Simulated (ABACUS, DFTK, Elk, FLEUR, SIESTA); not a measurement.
**Equation of state of TiC under PBEsol**

```cif
data_structure
_symmetry_space_group_name_H-M 'Fm-3m'
_symmetry_Int_Tables_number 225
_cell_length_a 4.3314
_cell_length_b 4.3314
_cell_length_c 4.3314
_cell_angle_alpha 90.000
_cell_angle_beta 90.000
_cell_angle_gamma 90.000
_cell_volume 81.26
loop_
_atom_site_label
_atom_site_type_symbol
_atom_site_symmetry_multiplicity
_atom_site_Wyckoff_symbol
_atom_site_fract_x
_atom_site_fract_y
_atom_site_fract_z
_atom_site_occupancy
Ti1 Ti 4 a 0.00000 0.00000 0.00000 1
C1 C 4 b 0.50000 0.00000 0.00000 1
```

The cell is a database's computed one, not the measured one.

The cell was scaled at fixed shape and fractions and run with SIESTA, files PseudoDojo sr-pbesol-0.4.1-standard, DZP (energy shift 0.003 Ry; two zetas on semicore shells); PBEsol, k mesh 11 × 11 × 11 on the cell of 2 atoms, fermi-dirac occupations of 0.05 eV, no spin polarisation, no spin-orbit coupling. Energies are those that the program minimises, any entropy of the smearing included. For a metal such a mesh isn't converged to the digits shown.

```csv
V (Å³/atom),energy over the lowest row (meV/atom)
9.5485,14.13
9.7516,3.22
9.9548,0.00
10.1580,3.70
10.3611,13.61
10.5643,?
10.7674,49.79
```

Question: Fit the third-order Birch-Murnaghan form, give V0, B0 and B′, and predict the energy left open.

Answer: With y = (V0/V)^(2/3), E = E0 + (9 V0 B0/16) [(y - 1)³ B′ + (y - 1)² (6 - 4y)]. Least squares through the rows shown give V0 = 9.9445 Å³/atom, E0 = -0.01 meV, B0 = 268.2 GPa (1 eV/Å³ = 160.218 GPa) and B′ = 4.09, with a largest miss of 0.01 meV. At V = 10.5643 the form with these constants gives 29.17 meV; the run gave 29.18 meV an atom. Other set-ups at this level, from all their volumes (Å³/atom, GPa): ABACUS, PseudoDojo NC SR 0.4.1 PBEsol standard, plane waves: V0 9.902, B0 267.9; DFTK, PseudoDojo SR PBEsol 0.4.1 standard (PBEsol): V0 9.902, B0 267.9; Elk, all-electron APW+lo, large basis: V0 9.893, B0 268.1; FLEUR, all-electron, FLAPW: V0 9.891, B0 267.9. Measured volume: 10.09 Å³/atom at 300 K (pmc:8230697, doi:10.3390/ma14123222), so the fit lies -1.4 % from it. The runs are for a static lattice.

The fit describes a stiff solid whose energy rises more steeply on compression than on expansion. The stiffness comes chiefly from strong covalent Ti 3d–C 2p bonding: the valence electrons largely fill the bonding states, and the Fermi level lies near a pseudogap below the mainly antibonding d states. Compression adds the growing overlap repulsion between the ions, hence the asymmetry.

The open energy is recovered almost exactly, but it lies between fitted volumes, so this confirms a smooth curve rather than the accuracy of the functional. The two plane-wave runs lie close to the all-electron volumes, while SIESTA's is slightly larger, which points to its finite local-orbital basis more than to the pseudopotentials. Its closer approach to the measured volume is therefore probably a partial cancellation of errors. Zero-point and thermal expansion would account for some of the remaining shortfall. The high bulk modulus shows resistance to uniform compression; it doesn't by itself establish hardness, which also depends on shear and plastic flow.

Wall time of the runs with 2 atoms in the input, where recorded: PBEsol equation of state in SIESTA, 6 min on one thread. They ran on various AMD EPYC and Intel Xeon processors. The hosts were shared with other jobs, which can slow a run.
